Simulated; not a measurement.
# EuFe2As2 (I4/mmm): relaxation of cell and atoms with revPBE

Aim: the relaxation of cell and atoms of EuFe2As2 with revPBE.

Program: an electronic-structure code. These are calculated values, not measurements. Logs are shortened: lines on timing, memory, paths and dates and some standing lists are left out, and cuts for length are marked.

### 1 The structure

The structure is tetragonal, space group I4/mmm (No. 139). Conventional cell: a = 3.906 Å, b = 3.906 Å, c = 12.125 Å, α = 90.00°, β = 90.00°, γ = 90.00°. Around Eu (site symmetry 4/mmm) lie 8 As at 3.23 Å and 8 Fe at 3.61 Å. As (site symmetry 4mm) is surrounded by 4 Fe at 2.38 Å. Fe (site symmetry -4m2) is surrounded by 4 As at 2.38 Å.

### 2 Relaxation of cell and atoms, revPBE, collinear spin, ferromagnetic start

Contents of input.yaml:

```yaml
crystal:
  lattice:
    - [-1.9531, 1.9531, 6.06235]
    - [1.9531, -1.9531, 6.06235]
    - [1.9531, 1.9531, -6.06235]
  atoms:
    - { symbol: Eu, position: [0.0, 0.0, 0.0], spin: 7.0 }
    - { symbol: As, position: [0.6375, 0.6375, 0.0] }
    - { symbol: As, position: [0.3625, 0.3625, 0.0] }
    - { symbol: Fe, position: [0.75, 0.25, 0.5], spin: 3.0 }
    - { symbol: Fe, position: [0.25, 0.75, 0.5], spin: 3.0 }
hamiltonian:
  xc: revpbe
  pseudopotentials: { kind: paw }
magnetization:
  spin_polarized: true
kpoints:
  mp_grid: { grid: [10, 10, 10] }
scf:
  occupations: { method: fermi_dirac, width: 0.05 }
output:
  forces: true
  stress: true
relax:
  f_tol: 0.01
  max_steps: 40
  cell: { stress_tol: 0.05 }
```

Potentials or basis: built-in PAW.

Run with:

```sh
$ dft run input.yaml --threads 2 --pin off --max-ram 5632MiB --backend cpu --events-out ev --progress --plain --runs-dir out
```

What it wrote:

```text
Warning: RAYON_NUM_THREADS=2 ignored (pool sized by the plan → 2); use --threads N
basis.fft_grid_basis auto: the FFT boxes are laid along the combinations [[1, 0, 1], [0, 1, 1], [0, 0, 1]] of the cell's own vectors, 3.906, 3.906 and 6.662 Å long. The dense box has 27×27×45 points. Along the cell's own vectors, as sized, it would have 45×45×45, 2.78 times as many. Of the 16 symmetry operations that the crystal satisfies within crystal.symmetry.tolerance (time reversal apart; of a slab, those that keep its plane) the dense box along the cell's own vectors carries 16, and the one as laid loses 12 of those. basis.fft_grid_basis: typed keeps the cell's own vectors: state it where this run's energies or levels are differenced outside the engine with another run's, or held beside a run that keeps those vectors.
Engine: dft, x86_64-unknown-linux-gnu
Pseudopotentials: kind: paw
Pseudopotential: Eu, paw, valence charge 17, recommended cutoff 420 eV (normal), Eu.paw
Pseudopotential: As, paw, valence charge 15, recommended cutoff 420 eV (normal), As.paw
Pseudopotential: Fe, paw, valence charge 16, recommended cutoff 420 eV (normal), Fe.paw
Functional definition: revPBE
  parameter kappa = 1.245
  parameter beta = 0.06672455060314922
  exchange = pbe_x(kappa = kappa, mu = beta*pi^2/3)
  correlation = pbe_c(beta = beta)
Crystal: 5 atoms, lattice volume = 92.502 Å³
Basis set: ecut = 420 eV, 1849 PW (Γ), FFT grids on a1+a3, a2+a3, a3, exchange–correlation on 54×54×90 points (8 copies of the dense FFT grid, shifted against one another)
Bands: 56, of which v1, the nominal top of the filled ones, is band 40 counted from 1 (39 counted from 0)
Symmetry: 16 space group operations
Space group: I4/mmm (ITA 139), of the structure as read, at distance tolerance 4.5e-5 Å
Magnetic group: BNS 139.531 (UNI 1191), of the structure as read, at distance tolerance 4.5e-5 Å
k-points: 102 of 1000
Non-local potential: Eu, projectors of the file, l = 0: 3, l = 1: 2, l = 2: 2, l = 3: 3
Non-local potential: As, projectors of the file, l = 0: 2, l = 1: 2, l = 2: 3, l = 3: 1
Non-local potential: Fe, projectors of the file, l = 0: 3, l = 1: 2, l = 2: 3, l = 3: 1
PAW form: soft (Blöchl's): semilocal exchange-correlation on the pseudo side does not see the compensation charge
PAW frozen core: Eu, regenerated for the run's functional, and the local potential with it (the file was generated under x = pbe(κ = 0.804, μ = 0.2195149727645171), c = pbe(β = 0.06672455060314922))
PAW frozen core: As, regenerated for the run's functional, and the local potential with it (the file was generated under x = pbe(κ = 0.804, μ = 0.2195149727645171), c = pbe(β = 0.06672455060314922))
PAW frozen core: Fe, regenerated for the run's functional, and the local potential with it (the file was generated under x = pbe(κ = 0.804, μ = 0.2195149727645171), c = pbe(β = 0.06672455060314922))
PAW one-centre angular grid: Eu, 590 points (default); XC on 64 Gauss nodes
PAW one-centre angular grid: As, 590 points (default); XC on 64 Gauss nodes
PAW one-centre angular grid: Fe, 590 points (default); XC on 64 Gauss nodes
Initial density: superposition of atomic densities (chi_scale 0.1, normalization cell)
Starting moments: Σ|m| = 13 μB on 3 of 5 sites
Initial wavefunctions: pseudopotential atomic-orbital guess
Functional: x = revpbe(κ = 1.245, μ = 0.2195149727645171), c = pbe(β = 0.06672455060314922)
iter 1 solved again at ethr=1.34e-3 eV; its pass at ethr=3.10e-3 eV (dr2=1.06e0 eV) is discarded
SCF iter   1: F=—  HF=-27462.856192 eV  |F-HF|=—  |Δ(HF+E_count)|=         —  Δρ=2.75e-2 (↑2.75e-2 ↓2.68e-2)  dr2=1.07e0  dr2_m=3.30e-1  M=12.176 μB ∫|m|=12.445 μB  β_m=0.30  ethr=1.34e-3  ⟨swp⟩=1.4  Hψ=52441  notcnv=0
Mixer restart at iter 1: flushing history
preconditioner: auto → Kerker (q_TF=auto, 2.657 Å⁻¹)  [metal: Δε(μ)=0.006 eV  Ē_g=9.743 eV  σ=0.050 eV  W_gap=0.03  n_scr=32 (ndim 8)  ℏωp=24.7 eV  f_vac=0.000  D(μ)=7.17/eV (n_scr^D=78)]
spin=Collinear: Kerker preconditioning applied to the charge; magnetization (m = ρ↑ − ρ↓) channel mixes plain (no charge-response kernel on spin).
SCF iter   2: F=—  HF=-27463.253453 eV  |F-HF|=—  |Δ(HF+E_count)|=   3.97e-1  Δρ=1.80e-2 (↑1.74e-2 ↓1.80e-2)  dr2=8.62e-1  dr2_m=1.60e-1  M=12.029 μB ∫|m|=12.324 μB  β_m=0.47  ethr=1.34e-3  ⟨swp⟩=2.5  Hψ=16008  notcnv=0  defer=1
SCF iter   3: F=—  HF=-27464.204409 eV  |F-HF|=—  |Δ(HF+E_count)|=   9.51e-1  Δρ=1.58e-2 (↑1.15e-2 ↓1.58e-2)  dr2=9.11e-1  dr2_m=8.90e-2  M=11.850 μB ∫|m|=12.186 μB  β_m=0.51  ethr=1.09e-3  ⟨swp⟩=2.1  Hψ=15291  notcnv=0  defer=256
SCF iter   4: F=—  HF=-27464.965481 eV  |F-HF|=—  |Δ(HF+E_count)|=   7.61e-1  Δρ=1.21e-2 (↑6.89e-3 ↓1.21e-2)  dr2=4.92e-1  dr2_m=4.91e-2  M=11.598 μB ∫|m|=11.987 μB  β_m=0.55  ethr=1.09e-3  ⟨swp⟩=2.6  Hψ=16592  notcnv=0  defer=884
SCF iter   5: F=—  HF=-27465.144778 eV  |F-HF|=—  |Δ(HF+E_count)|=   1.79e-1  Δρ=1.18e-2 (↑1.18e-2 ↓5.67e-3)  dr2=1.92e-1  dr2_m=1.22e-2  M=11.413 μB ∫|m|=11.833 μB  β_m=0.91  ethr=6.23e-4  ⟨swp⟩=3.0  Hψ=19670  notcnv=0  defer=898
SCF iter   6: F=—  HF=-27465.166253 eV  |F-HF|=—  |Δ(HF+E_count)|=         —  Δρ=9.24e-3 (↑9.24e-3 ↓3.83e-3)  dr2=4.93e-2  dr2_m=3.12e-2  M=11.237 μB ∫|m|=11.684 μB  β_m=0.91  ethr=2.44e-4  ⟨swp⟩=2.5  Hψ=17611  notcnv=0  defer=901
Mixer restart at iter 6: flushing history
[... 132 lines left out ...]
SCF iter   2: F=—  HF=-27465.260833 eV  |F-HF|=—  |Δ(HF+E_count)|=   2.80e-4  Δρ=4.58e-5 (↑4.58e-5 ↓2.97e-5)  dr2=1.12e-7  dr2_m=6.00e-8  M=11.844 μB ∫|m|=12.280 μB  β_m=0.65  ethr=1.07e-9  ⟨swp⟩=2.0  Hψ=18562  notcnv=0
SCF iter   3: F=—  HF=-27481.514626 eV  |F-HF|=—  |Δ(HF+E_count)|=         —  Δρ=3.05e-1 (↑3.05e-1 ↓2.94e-1)  dr2=9.33e-2  dr2_m=7.63e1  M=1.589 μB ∫|m|=12.175 μB  β_m=1.00  ethr=1.42e-10  ⟨swp⟩=2.0  Hψ=14649  notcnv=0
Mixer restart at iter 3: flushing history
SCF iter   4: F=—  HF=-27465.261921 eV  |F-HF|=—  |Δ(HF+E_count)|=    1.63e1  Δρ=2.45e-2 (↑3.67e-3 ↓2.45e-2)  dr2=2.56e-1  dr2_m=1.56e-1  M=1.756 μB ∫|m|=12.138 μB  β_m=0.65  ethr=6.33e-5  ⟨swp⟩=5.1  Hψ=35863  notcnv=0  defer=31
SCF iter   5: F=—  HF=-27465.192927 eV  |F-HF|=—  |Δ(HF+E_count)|=   6.90e-2  Δρ=5.79e-3 (↑5.79e-3 ↓4.65e-3)  dr2=3.98e-2  dr2_m=4.34e-3  M=1.918 μB ∫|m|=12.023 μB  β_m=0.59  ethr=6.33e-5  ⟨swp⟩=3.0  Hψ=26955  notcnv=0  defer=923
SCF iter   6: F=—  HF=-27465.170696 eV  |F-HF|=—  |Δ(HF+E_count)|=   2.22e-2  Δρ=4.58e-3 (↑2.33e-3 ↓4.58e-3)  dr2=5.53e-3  dr2_m=9.89e-3  M=1.844 μB ∫|m|=12.089 μB  β_m=0.80  ethr=5.03e-5  ⟨swp⟩=2.7  Hψ=22389  notcnv=0  defer=923
SCF iter   7: F=—  HF=-27465.172381 eV  |F-HF|=—  |Δ(HF+E_count)|=   1.68e-3  Δρ=1.21e-3 (↑7.38e-4 ↓1.21e-3)  dr2=6.55e-4  dr2_m=7.32e-4  M=1.844 μB ∫|m|=12.094 μB  β_m=0.81  ethr=7.00e-6  ⟨swp⟩=2.0  Hψ=19174  notcnv=0  defer=939
SCF iter   8: F=—  HF=-27465.172485 eV  |F-HF|=—  |Δ(HF+E_count)|=         —  Δρ=3.53e-4 (↑3.53e-4 ↓1.26e-4)  dr2=8.11e-5  dr2_m=4.41e-5  M=1.839 μB ∫|m|=12.096 μB  ethr=8.29e-7  ⟨swp⟩=2.0  Hψ=20850  notcnv=0  defer=950
Mixer restart at iter 8: flushing history
SCF iter   9: F=—  HF=-27465.260875 eV  |F-HF|=—  |Δ(HF+E_count)|=         —  Δρ=5.37e-6 (↑3.23e-6 ↓5.37e-6)  dr2=6.67e-8  dr2_m=3.92e-9  M=11.844 μB ∫|m|=12.280 μB  β_m=0.81  ethr=1.42e-10  ⟨swp⟩=3.0  Hψ=20235  notcnv=0
SCF iter  10: F=—  HF=-27465.260875 eV  |F-HF|=—  |Δ(HF+E_count)|=   1.30e-9  Δρ=6.63e-6 (↑6.63e-6 ↓1.63e-6)  dr2=2.92e-8  dr2_m=6.72e-9  M=11.844 μB ∫|m|=12.280 μB  β_m=0.64  ethr=8.44e-11  ⟨swp⟩=2.0  Hψ=21010  notcnv=0
SCF iter  11: F=—  HF=-27465.260875 eV  |F-HF|=—  |Δ(HF+E_count)|=   7.01e-9  Δρ=1.24e-6 (↑1.24e-6 ↓6.52e-7)  dr2=1.57e-9  dr2_m=1.21e-10  M=11.844 μB ∫|m|=12.280 μB  β_m=0.72  ethr=3.70e-11  ⟨swp⟩=2.0  Hψ=19161  notcnv=0
SCF iter  12: F=—  HF=-27465.260872 eV  |F-HF|=—  |Δ(HF+E_count)|=   2.87e-6  Δρ=8.27e-7 (↑6.58e-7 ↓8.27e-7)  dr2=1.47e-9  dr2_m=1.52e-10  M=11.844 μB ∫|m|=12.280 μB  β_m=0.86  ethr=1.99e-12  ⟨swp⟩=2.0  Hψ=19588  notcnv=0
SCF iter  13: F=—  HF=-27465.260872 eV  |F-HF|=—  |Δ(HF+E_count)|=   1.48e-9  Δρ=8.32e-7 (↑3.87e-7 ↓8.32e-7)  dr2=1.52e-9  dr2_m=8.30e-11  M=11.844 μB ∫|m|=12.280 μB  β_m=0.89  ethr=1.86e-12  ⟨swp⟩=1.5  Hψ=12303  notcnv=0
SCF iter  14: F=—  HF=-27465.260872 eV  |F-HF|=—  |Δ(HF+E_count)|=  7.13e-10  Δρ=6.43e-7 (↑3.55e-7 ↓6.43e-7)  dr2=1.02e-9  dr2_m=9.59e-11  M=11.844 μB ∫|m|=12.280 μB  β_m=0.90  ethr=1.86e-12  ⟨swp⟩=2.0  Hψ=12616  notcnv=0
SCF iter  15: F=—  HF=-27465.260872 eV  |F-HF|=—  |Δ(HF+E_count)|=  3.89e-10  Δρ=4.62e-7 (↑2.74e-7 ↓4.62e-7)  dr2=5.90e-10  dr2_m=4.50e-11  M=11.844 μB ∫|m|=12.280 μB  β_m=0.95  ethr=1.29e-12  ⟨swp⟩=1.4  Hψ=11820  notcnv=0
SCF iter  16: F=—  HF=-27465.260872 eV  |F-HF|=—  |Δ(HF+E_count)|=  3.24e-10  Δρ=3.20e-7 (↑1.90e-7 ↓3.20e-7)  dr2=2.89e-10  dr2_m=1.80e-11  M=11.844 μB ∫|m|=12.280 μB  β_m=0.84  ethr=1.00e-12  ⟨swp⟩=1.7  Hψ=12671  notcnv=0
SCF iter  17: F=—  HF=-27465.260872 eV  |F-HF|=—  |Δ(HF+E_count)|=  1.96e-10  Δρ=1.45e-7 (↑9.72e-8 ↓1.45e-7)  dr2=6.34e-11  dr2_m=3.77e-12  M=11.844 μB ∫|m|=12.280 μB  β_m=0.71  ethr=1.00e-12  ⟨swp⟩=2.0  Hψ=13311  notcnv=0
SCF iter  18: F=—  HF=-27465.260872 eV  |F-HF|=—  |Δ(HF+E_count)|=  3.27e-11  Δρ=2.13e-8 (↑1.16e-8 ↓2.13e-8)  dr2=4.19e-13  dr2_m=1.81e-13  M=11.844 μB ∫|m|=12.280 μB  β_m=0.85  ethr=1.00e-12  ⟨swp⟩=1.7  Hψ=12390  notcnv=0
SCF iter  19: F=-27465.260872 eV  HF=-27465.260872 eV  |F-HF|=0.00e0  |Δ(HF+E_count)|=  3.64e-12  Δρ=1.79e-8 (↑1.70e-8 ↓1.79e-8)  dr2=9.83e-13  dr2_m=8.67e-14  M=11.844 μB ∫|m|=12.280 μB  ethr=1.00e-12  ⟨swp⟩=2.5  Hψ=31822  notcnv=0
SCF 7 converged in 19 iterations: F = -27465.260872 eV  dr2 = 9.83e-13
relax step   7: F+E_penalty+E_count = -27465.26087208 eV  Δ(F+E_penalty+E_count) = -5.770e-5 eV  max|allowed force component| = 4.555e-3 eV/Å  Δτ_max = 0.0000 Å  P = -0.010 GPa  Ω = 92.697 Å³  stress off target by 1.09e-2 GPa  SCF on the basis re-selected at this cell (its energy is not comparable with the rows above)  (19 SCF iters)
basis re-selected at this cell: Δ(F+E_penalty+E_count) = -5.770e-5 eV, ΔP = +0.000 GPa vs the last step (what re-selecting the basis moved, of the pressure what is left beyond the Pulay correction that the steps carried, after the strain that the cell walked since its last selection, with what the two solves' SCF thresholds leave and, on support functions, any second-order correction that the steps lacked; it is no measure of the basis error at this ecutwfc). This SCF's stress stands 1.09e-2 GPa from its target on what of the cell is left free (relax.cell.stress_tol is 5.00e-2 GPa) and its largest allowed force component is 4.55e-3 eV/Å (relax.f_tol is 1.00e-2 eV/Å): within both
SCF converged after 19 iterations
Magnetization: 11.8442 μB (45.4221 up, 33.5779 down)
Absolute magnetization: 12.2820 μB (∫|ρ↑−ρ↓|, with the PAW one-centre terms)
Spin contamination: 0.1831 ħ² per cell (⟨S²⟩ above its minimum at these occupations)
Per-site moments (μB) at R_I (Å): [(6.752489055220423, 1.3080822378390942), (-0.049674565976173306, 1.009622722625639), (-0.04967456597617436, 1.0096227226256387), (2.4208211339598344, 1.0096227226256387), (2.420821133959835, 1.0096227226256387)]
Free energy (F): -27465.260872 eV
Harris-Foulkes:  -27465.260872 eV  (|F-HF|=0.00e0)
Internal energy: -27465.223389 eV  (E = F + TS)
E sigma→0 (E₀):  -27465.242131 eV
Entropy (-TS):   -0.037483 eV (-7.497 meV/atom)
Fermi energy:    13.990673 eV
--- Per-component energies (eV) ---
  E_band       = -896.212879
  E_kinetic    = 1261.003879
  E_local      = -10477.044952  (includes V_loc(G=0)·N_el)
  E_nonlocal   = -434.684488
  E_hartree    = 4887.588369
  E_xc         = -573.783574
  E_vxc        = -667.148503  (∫ρ·V_xc dr)
  E_paw        = -12813.652009  (= ΣΔE_a)
  E_vpaw       = -353.517297  (= ΣTr[D̂ρ^β])
  E_aug_tail   = 0.001794  (compensation charges beyond the density's cutoff)
  E_ewald      = -9314.155944
  E_core_change = -0.496465  (= ΣΔE_core)
  E_smearing   = -0.037483  (= −TS)
  E_closure    = -0.000000  (closes the sum)
  Σ components = -27465.260872   (vs F -27465.260872, Δ=0.00e0)
--- Forces (eV/Å), atoms counted from 1 ---
  atom   1  Eu     0.00000000     0.00000000    -0.00000000
  atom   2  As     0.00000000    -0.00000000     0.00455482
  atom   3  As     0.00000000    -0.00000000    -0.00455482
  atom   4  Fe     0.00000000     0.00000000     0.00000000
  atom   5  Fe     0.00000000     0.00000000     0.00000000
  max |Σ_I F_I| component: 1.52e-18 eV/Å
--- Stress (GPa, compression-positive) ---
       -0.010223       0.000000       0.000000
        0.000000      -0.010223      -0.000000
       -0.000000       0.000000      -0.010938
  P = ⅓ Tr σ = -0.0105 GPa (-0.105 kbar)
--- Relaxed structure (6 steps of the walk, 5 accepted, 1 SCFs on fresh bases) ---
  F+E_penalty+E_count = -27465.26087208 eV   max|allowed force component| = 4.555e-3 eV/Å   (the final SCF, on the basis selected at the relaxed cell)
  cell:  # Å, volume = 92.6971 Å³
    - [-1.9462610671894949, 1.9462610671894949, 6.117921702481188]
    - [1.9462610671894949, -1.9462610671894949, 6.117921702481188]
    - [1.9462610671894949, 1.9462610671894949, -6.117921702481188]
  atoms:
    - { symbol: Eu, position: [2.432249795178909e-19, 2.4322497951789115e-19, 1.5638751324441307e-34] }
    - { symbol: As, position: [0.6287056411194358, 0.6287056411194358, 2.540965612340467e-35] }
    - { symbol: As, position: [0.3712943588805641, 0.3712943588805641, 1.1460243867379083e-35] }
    - { symbol: Fe, position: [0.75, 0.25, 0.5] }
    - { symbol: Fe, position: [0.25, 0.75, 0.5] }
```

Wall time 3.1 min (2 threads of Intel Xeon 6975P-C (Granite Rapids), shared host); peak memory 1.3 GiB.

Results:

| Item | Value |
| --- | --- |
| Free energy | -27465.2609 eV |
| Relaxed volume | 18.54 Å³/atom |
| Relaxed cell | a = 6.709 Å, b = 6.709 Å, c = 6.709 Å, α = 146.27°, β = 146.27°, γ = 48.45° |
| Space group after relaxing (to 0.05 Å) | I4/mmm (No. 139) |
| Energy gained by relaxing | 17.9 meV/atom |
| Ionic steps | 6 |
| Pressure after relaxing | 0.0 GPa |
| Largest force after relaxing | 0.005 eV/Å |
| Net moment | 11.84 μB per cell |
| Absolute moment | 12.28 μB per cell |
| Site moments | Eu +6.75; As -0.05; Fe +2.42 μB |

Forces in eV/Å, atoms in the order of the input:
```
Eu   0.000  0.000  0.000
As   0.000  0.000  0.005
As   0.000  0.000 -0.005
Fe   0.000  0.000  0.000
Fe   0.000  0.000  0.000
```

Step by step:
```tsv
step	energy change (eV)	largest force (eV/Å)	volume (Å³)
1	0.0000	0.6683	92.50
2	-0.0536	0.4300	90.34
3	-0.0874	0.0233	92.66
4	-0.0885	0.0037	92.66
5	-0.0892	0.0046	92.70
6	-0.0893	0.0046	92.70
```

Final structure:
```
Eu As Fe
1.0
    -1.94626    1.94626    6.11792
     1.94626   -1.94626    6.11792
     1.94626    1.94626   -6.11792
Eu As Fe
1 2 2
Direct
  0.00000 0.00000 0.00000
  0.62871 0.62871 0.00000
  0.37129 0.37129 0.00000
  0.75000 0.25000 0.50000
  0.25000 0.75000 0.50000
```

Caveat: the plane-wave basis is chosen anew once the cell has moved, so the energies of steps on either side of that aren't comparable; spin-orbit coupling is left out, which moves the levels of the heavy elements; without U or exact exchange the f levels are misplaced, which can close gaps and shift moments and volumes; only a ferromagnetic start was run, and an antiferromagnetic order may lie lower in energy; the PAW data sets come from PBE, with cores solved anew for the run's functional, which leaves a small shift of forces and pressure.
